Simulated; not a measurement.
# TiPd (P4/mmm): notebook

Runs on TiPd. Level: r2SCAN. Tasks: single point, equation of state.

Everything below comes from runs of the program. Logs are shortened: lines on timing, memory, paths and dates and some standing lists are left out, and cuts for length are marked.

## Step 1: The structure

It takes space group P4/mmm (No. 123, tetragonal). The conventional cell has a = 2.815 Å, b = 2.815 Å, c = 3.866 Å, α = 90.00°, β = 90.00°, γ = 90.00°. Pd (site symmetry 4/mmm) has 8 Ti at 2.77 Å and 4 Pd at 2.81 Å as nearest neighbours. Ti (site symmetry 4/mmm) has 8 Pd at 2.77 Å and 4 Ti at 2.81 Å as nearest neighbours.

The cell comes from a database or a generator and needn't be the stable form of this composition.

## Step 2: Single point, r2SCAN, 14.39 Å³/atom (volume scaled by 0.94)

File input.yaml:

```yaml
crystal:
  lattice:
    - [2.7572498757, 0.0, 0.0]
    - [0.0, 2.7572498757, 0.0]
    - [0.0, 0.0, 3.7868489491]
  atoms:
    - { symbol: Pd, position: [0.5, 0.5, 0.5] }
    - { symbol: Ti, position: [0.0, 0.0, 0.0] }
hamiltonian:
  xc: r2scan
  pseudopotentials: { kind: paw }
kpoints:
  mp_grid: { grid: [9, 9, 7] }
scf:
  occupations: { method: fermi_dirac, width: 0.05 }
output:
  forces: true
  stress: true
  eigenvalues: true
  write_density: true
  write_potential: true
  elf: true
  volumetric_format: npy
```

Potentials or basis: built-in PAW.

The run is started by

```sh
> dft run input.yaml --threads 2 --pin off --max-ram 5632MiB --backend cpu --events-out ev --progress --plain --runs-dir out
```

Standard output:

```text
Warning: RAYON_NUM_THREADS=2 ignored (pool sized by the plan → 2); use --threads N
Engine: dft, x86_64-unknown-linux-gnu
Pseudopotentials: kind: paw
Pseudopotential: Pd, paw, valence charge 18, recommended cutoff 500 eV (meta_gga), Pd.paw
Pseudopotential: Ti, paw, valence charge 12, recommended cutoff 500 eV (meta_gga), Ti.paw
Functional definition: r2SCAN
  parameter k0 = 0.174
  parameter k1 = 0.065
  parameter a1 = 4.9479
  exchange = r2scan_x(k0 = k0, k1 = k1, a1 = a1)
  correlation = r2scan_c
Crystal: 2 atoms, lattice volume = 28.789 Å³
Basis set: ecut = 500 eV, 709 PW (Γ), exchange–correlation on 96×96×120 points (64 copies of the dense FFT grid, shifted against one another)
Bands: 19, of which v1, the nominal top of the filled ones, is band 15 counted from 1 (14 counted from 0)
Symmetry: 16 space group operations
Space group: P4/mmm (ITA 123), of the structure as read, at distance tolerance 3.1e-5 Å
k-points: 60 of 567
Non-local potential: Pd, projectors of the file, l = 0: 2, l = 1: 2, l = 2: 2, l = 3: 1
Non-local potential: Ti, projectors of the file, l = 0: 3, l = 1: 2, l = 2: 3, l = 3: 1
PAW form: soft (Blöchl's): semilocal exchange-correlation on the pseudo side does not see the compensation charge
PAW frozen core: Pd, regenerated for the run's functional (the file was generated under x = pbe(κ = 0.804, μ = 0.2195149727645171), c = pbe(β = 0.06672455060314922))
PAW frozen core: Ti, regenerated for the run's functional (the file was generated under x = pbe(κ = 0.804, μ = 0.2195149727645171), c = pbe(β = 0.06672455060314922))
PAW one-centre angular grid: Pd, 590 points (default); XC on 160 Gauss nodes
PAW one-centre angular grid: Ti, 590 points (default); XC on 160 Gauss nodes
Initial density: superposition of atomic densities (neutral atoms: chi_scale 0, normalization atom), corrected by the library's trained network
Initial wavefunctions: pseudopotential atomic-orbital guess
Functional: x = r2scan, c = r2scan; τ floored in thin density (d = 2e-4 eV/Å³)
SCF iter   1: F=—  HF=-9491.117986 eV  |F-HF|=—  |Δ(HF+E_count)|=         —  Δρ=2.53e-2  dr2=3.06e-1  dr2_τ=3.23e-2  ethr=1.77e-3  ⟨swp⟩=5.6  Hψ=4663  notcnv=0
preconditioner: auto → none  [metal: Δε(μ)=0.017 eV  Ē_g=5.848 eV  σ=0.050 eV  W_gap=0.08  n_scr=6 (ndim 8)  ℏωp=25.9 eV  f_vac=0.000  D(μ)=1.99/eV (n_scr^D=20)  sad-step TF]
SCF iter   2: F=—  HF=-9491.131303 eV  |F-HF|=—  |Δ(HF+E_count)|=   1.33e-2  Δρ=1.17e-2  dr2=2.23e-2  dr2_τ=9.64e-3  ethr=1.02e-3  ⟨swp⟩=2.0  Hψ=1829  notcnv=0  defer=1
SCF iter   3: F=—  HF=-9491.131187 eV  |F-HF|=—  |Δ(HF+E_count)|=   1.16e-4  Δρ=4.25e-3  dr2=1.77e-3  dr2_τ=2.64e-4  ethr=7.44e-5  ⟨swp⟩=2.0  Hψ=1774  notcnv=0  defer=1
SCF iter   4: F=—  HF=-9491.132017 eV  |F-HF|=—  |Δ(HF+E_count)|=   8.30e-4  Δρ=2.28e-3  dr2=1.14e-3  dr2_τ=1.03e-4  ethr=5.90e-6  ⟨swp⟩=2.0  Hψ=1953  notcnv=0  defer=1
SCF iter   5: F=—  HF=-9491.132042 eV  |F-HF|=—  |Δ(HF+E_count)|=   2.47e-5  Δρ=5.36e-4  dr2=3.47e-5  dr2_τ=6.20e-6  ethr=3.81e-6  ⟨swp⟩=2.1  Hψ=1547  notcnv=0  defer=1
SCF iter   6: F=—  HF=-9491.132062 eV  |F-HF|=—  |Δ(HF+E_count)|=   1.95e-5  Δρ=1.34e-4  dr2=3.03e-6  dr2_τ=2.54e-7  ethr=1.16e-7  ⟨swp⟩=2.0  Hψ=1551  notcnv=0  defer=1
SCF iter   7: F=-9491.132063 eV  HF=-9491.132063 eV  |F-HF|=3.34e-8  |Δ(HF+E_count)|=   1.02e-6  Δρ=2.48e-5  dr2=8.63e-8  dr2_τ=3.58e-9  ethr=3.33e-10  ⟨swp⟩=6.0  Hψ=6903  notcnv=0
SCF 1 converged in 7 iterations: F = -9491.132063 eV  dr2 = 8.63e-8
SCF converged after 7 iterations
Free energy (F): -9491.132063 eV
Harris-Foulkes:  -9491.132063 eV  (|F-HF|=3.34e-8)
Internal energy: -9491.114924 eV  (E = F + TS)
E sigma→0 (E₀):  -9491.123493 eV
Entropy (-TS):   -0.017138 eV (-8.569 meV/atom)
Fermi energy:    19.066948 eV
--- Per-component energies (eV) ---
  E_band       = -296.092799
  E_kinetic    = 791.754615
  E_local      = -2552.451640  (includes V_loc(G=0)·N_el)
  E_nonlocal   = 222.103935
  E_hartree    = 1056.172806
  E_xc         = -255.889368
  E_vxc        = -370.178917  (∫ρ·V_xc dr)
  E_paw        = -4827.843603  (= ΣΔE_a)
  E_vpaw       = -526.681387  (= ΣTr[D̂ρ^β])
  E_aug_tail   = 0.000219  (compensation charges beyond the density's cutoff)
  E_vtau       = 27.014273  (kinetic-family band-sum trace: ∫τ·v_τ [+ j·A + Jᵃ·Aᵃ] dr)
  E_ewald      = -3924.256344
  E_core_change = -0.705544  (= ΣΔE_core)
  E_smearing   = -0.017138  (= −TS)
  E_closure    = -0.000000  (closes the sum)
  Σ components = -9491.132063   (vs F -9491.132063, Δ=0.00e0)
--- Forces (eV/Å), atoms counted from 1 ---
  atom   1  Pd     0.00000000    -0.00000000     0.00000000
  atom   2  Ti     0.00000000    -0.00000000     0.00000000
  max |Σ_I F_I| component: 4.44e-29 eV/Å
--- Stress (GPa, compression-positive) ---
       11.877020       0.000000       0.000000
        0.000000      11.877020       0.000000
        0.000000       0.000000      11.649480
  P = ⅓ Tr σ = 11.8012 GPa (118.012 kbar)
--- Band table (eV; the first three rows and the last of 60) ---
  k-point 0: bands = ["-68.7438", "-40.3023", "-33.6701", "-33.4740", "-33.4740", "-15.5656", "-15.1596", "-15.1596", "11.0801", "12.9896", "13.1893", "15.7663", "15.7663", "16.9447", "18.5152", "19.8529", "22.1389", "22.1389", "22.4896"]
  k-point 1: bands = ["-68.7438", "-40.3031", "-33.6690", "-33.4739", "-33.4739", "-15.5747", "-15.1602", "-15.1602", "11.3465", "13.1221", "13.2481", "15.8181", "15.8181", "16.9576", "18.3819", "19.4707", "21.8035", "21.9051", "21.9051"]
  k-point 2: bands = ["-68.7437", "-40.3049", "-33.6665", "-33.4737", "-33.4737", "-15.5953", "-15.1615", "-15.1615", "12.0458", "13.3897", "13.5119", "15.9432", "15.9432", "16.9868", "18.0779", "18.1777", "20.8582", "21.4125", "21.4125"]
  k-point 59: bands = ["-68.7057", "-40.1517", "-33.6747", "-33.6743", "-33.6275", "-15.6681", "-15.6669", "-15.4677", "13.3837", "14.2162", "14.2637", "15.7867", "17.1633", "17.3434", "17.8344", "18.6575", "21.4629", "23.0260", "26.4946"]
```

rho_z.tsv:

```text
# z_ang	rho[e/angstrom^3]
# format = dft-planar-average/11
# lattice	2.757249876	0.000000000	0.000000000
# lattice	0.000000000	2.757249876	0.000000000
# lattice	0.000000000	0.000000000	3.786848949
# sites	2
# site	46	1.378624938	1.378624938	1.893424475
# site	22	0.000000000	0.000000000	0.000000000
0.000000	1.484577e0
0.126228	1.422107e0
0.252457	1.241277e0
0.378685	9.749117e-1
0.504913	6.930227e-1
0.631141	4.731256e-1
[... 22 lines left out ...]
3.534392	1.241277e0
3.660621	1.422107e0
```

It took 19 s on 2 threads of Intel Xeon at 2.50GHz (Skylake/Cascade Lake), shared host; peak memory 0.42 GiB.

Results:

```yaml
Free_energy: -9491.1321 eV
Pressure: 11.8 GPa
Band_gap_on_the_k_mesh: none (metal or under the smearing width)
```

Caveat: the PAW data sets come from PBE, with cores solved anew for the run's functional, which leaves a small shift of forces and pressure.

## Step 3: Single point, r2SCAN, 14.70 Å³/atom (volume scaled by 0.96)

File input.yaml:

```yaml
crystal:
  lattice:
    - [2.7766677681, 0.0, 0.0]
    - [0.0, 2.7766677681, 0.0]
    - [0.0, 0.0, 3.8135177781]
  atoms:
    - { symbol: Pd, position: [0.5, 0.5, 0.5] }
    - { symbol: Ti, position: [0.0, 0.0, 0.0] }
hamiltonian:
  xc: r2scan
  pseudopotentials: { kind: paw }
kpoints:
  mp_grid: { grid: [9, 9, 7] }
scf:
  occupations: { method: fermi_dirac, width: 0.05 }
output:
  forces: true
  stress: true
  eigenvalues: true
```

Potentials or basis: built-in PAW.

The run is started by

```sh
> dft run input.yaml --threads 2 --pin off --max-ram 5632MiB --backend cpu --events-out ev --progress --plain --runs-dir out
```

It took 16 s on 2 threads of Intel Xeon at 2.50GHz (Skylake/Cascade Lake), shared host; peak memory 0.42 GiB.

The run converged. Its results:

```
Free energy            : -9491.1685 eV
Pressure               : 7.4 GPa
Band gap on the k mesh : none (metal or under the smearing width)
```

Caveat: the PAW data sets come from PBE, with cores solved anew for the run's functional, which leaves a small shift of forces and pressure.

## Step 4: Single point, r2SCAN, 15.01 Å³/atom (volume scaled by 0.98)

input.yaml, as its differences from that of step 3:

```diff
@@ -2,5 +2,5 @@
   lattice:
-    - [2.7766677681, 0.0, 0.0]
-    - [0.0, 2.7766677681, 0.0]
-    - [0.0, 0.0, 3.8135177781]
+    - [2.7958178061, 0.0, 0.0]
+    - [0.0, 2.7958178061, 0.0]
+    - [0.0, 0.0, 3.8398187318]
   atoms:
@@ -19 +19,5 @@
   eigenvalues: true
+  write_density: true
+  write_potential: true
+  elf: true
+  volumetric_format: npy
```

The run is started by

```sh
> dft run input.yaml --threads 2 --pin off --max-ram 5632MiB --backend cpu --events-out ev --progress --plain --runs-dir out
```

Wall time 19 s (2 threads of Intel Xeon at 2.50GHz (Skylake/Cascade Lake), shared host); peak memory 0.43 GiB.

Results (log left out):

* Free energy: -9491.1889 eV
* Pressure: 3.4 GPa
* Band gap on the k mesh: none (metal or under the smearing width)

Caveat: the PAW data sets come from PBE, with cores solved anew for the run's functional, which leaves a small shift of forces and pressure.

## Step 5: Single point, r2SCAN, 15.31 Å³/atom

File input.yaml:

```yaml
crystal:
  lattice:
    - [2.81470904, 0.0, 0.0]
    - [0.0, 2.81470904, 0.0]
    - [0.0, 0.0, 3.86576424]
  atoms:
    - { symbol: Pd, position: [0.5, 0.5, 0.5] }
    - { symbol: Ti, position: [0.0, 0.0, 0.0] }
hamiltonian:
  xc: r2scan
  pseudopotentials: { kind: paw }
kpoints:
  mp_grid: { grid: [9, 9, 7] }
scf:
  occupations: { method: fermi_dirac, width: 0.05 }
output:
  forces: true
  stress: true
  eigenvalues: true
```

The run is started by

```sh
> dft run input.yaml --threads 2 --pin off --max-ram 5632MiB --backend cpu --events-out ev --progress --plain --runs-dir out
```

It took 21 s on 2 threads of Intel Xeon at 2.50GHz (Skylake/Cascade Lake), shared host; peak memory 0.42 GiB.

Results (log left out):

- Free energy: -9491.1949 eV
- Pressure: -0.2 GPa
- Band gap on the k mesh: none (metal or under the smearing width)

Caveat: the PAW data sets come from PBE, with cores solved anew for the run's functional, which leaves a small shift of forces and pressure.

## Step 6: Single point, r2SCAN, 15.62 Å³/atom (volume scaled by 1.02)

input.yaml, as its differences from that of step 5:

```diff
@@ -2,5 +2,5 @@
   lattice:
-    - [2.81470904, 0.0, 0.0]
-    - [0.0, 2.81470904, 0.0]
-    - [0.0, 0.0, 3.86576424]
+    - [2.8333500405, 0.0, 0.0]
+    - [0.0, 2.8333500405, 0.0]
+    - [0.0, 0.0, 3.8913660738]
   atoms:
```

Potentials or basis: built-in PAW.

The run is started by

```sh
> dft run input.yaml --threads 2 --pin off --max-ram 5632MiB --backend cpu --events-out ev --progress --plain --runs-dir out
```

Run time: 18 s. Hardware: 2 threads of Intel Xeon at 2.50GHz (Skylake/Cascade Lake), shared host; peak memory 0.42 GiB.

The run converged. Its results:

```yaml
Free_energy: -9491.1879 eV
Pressure: -3.4 GPa
Band_gap_on_the_k_mesh: none (metal or under the smearing width)
```

Caveat: the PAW data sets come from PBE, with cores solved anew for the run's functional, which leaves a small shift of forces and pressure.

## Step 7: Single point, r2SCAN, 15.93 Å³/atom (volume scaled by 1.04)

input.yaml, as its differences from that of step 6:

```diff
@@ -2,5 +2,5 @@
   lattice:
-    - [2.8333500405, 0.0, 0.0]
-    - [0.0, 2.8333500405, 0.0]
-    - [0.0, 0.0, 3.8913660738]
+    - [2.8517489329, 0.0, 0.0]
+    - [0.0, 2.8517489329, 0.0]
+    - [0.0, 0.0, 3.9166353927]
   atoms:
```

The run is started by

```sh
> dft run input.yaml --threads 2 --pin off --max-ram 5632MiB --backend cpu --events-out ev --progress --plain --runs-dir out
```

Wall time 18 s (2 threads of Intel Xeon at 2.50GHz (Skylake/Cascade Lake), shared host); peak memory 0.43 GiB.

The run converged. Its results:

```
Free energy            : -9491.1694 eV
Pressure               : -6.2 GPa
Band gap on the k mesh : none (metal or under the smearing width)
```

Caveat: the PAW data sets come from PBE, with cores solved anew for the run's functional, which leaves a small shift of forces and pressure.

## Step 8: Single point, r2SCAN, 16.23 Å³/atom (volume scaled by 1.06)

input.yaml, as its differences from that of step 7:

```diff
@@ -2,5 +2,5 @@
   lattice:
-    - [2.8517489329, 0.0, 0.0]
-    - [0.0, 2.8517489329, 0.0]
-    - [0.0, 0.0, 3.9166353927]
+    - [2.8699134286, 0.0, 0.0]
+    - [0.0, 2.8699134286, 0.0]
+    - [0.0, 0.0, 3.9415827876]
   atoms:
```

The run is started by

```sh
> dft run input.yaml --threads 2 --pin off --max-ram 5632MiB --backend cpu --events-out ev --progress --plain --runs-dir out
```

Run time: 16 s. Hardware: 2 threads of Intel Xeon at 2.50GHz (Skylake/Cascade Lake), shared host; peak memory 0.43 GiB.

It converged, with:

* Free energy: -9491.1406 eV
* Pressure: -8.8 GPa
* Band gap on the k mesh: none (metal or under the smearing width)

Caveat: the PAW data sets come from PBE, with cores solved anew for the run's functional, which leaves a small shift of forces and pressure.

## Step 9: Equation of state, r2SCAN

Potentials or basis: built-in PAW.

No new run: the results of the series are fitted here.

What came out:

| Property | Result |
| --- | --- |
| Equilibrium volume | 15.30 Å³/atom |
| Bulk modulus at fixed shape and positions | 169 GPa |
| Pressure derivative of the bulk modulus | 4.5 |

Energy against volume, from the lowest point:
```csv
volume (Å³/atom),energy (meV/atom)
14.395,31.41
14.701,13.17
15.007,2.99
15.313,0.00
15.620,3.49
15.926,12.75
16.232,27.15
```

Caveat: the cell was scaled at fixed shape and fractional positions, which overstates the stiffness of a crystal with free parameters, most of all of layers and chains; the PAW data sets were made with another functional, which shifts forces and pressure a little.
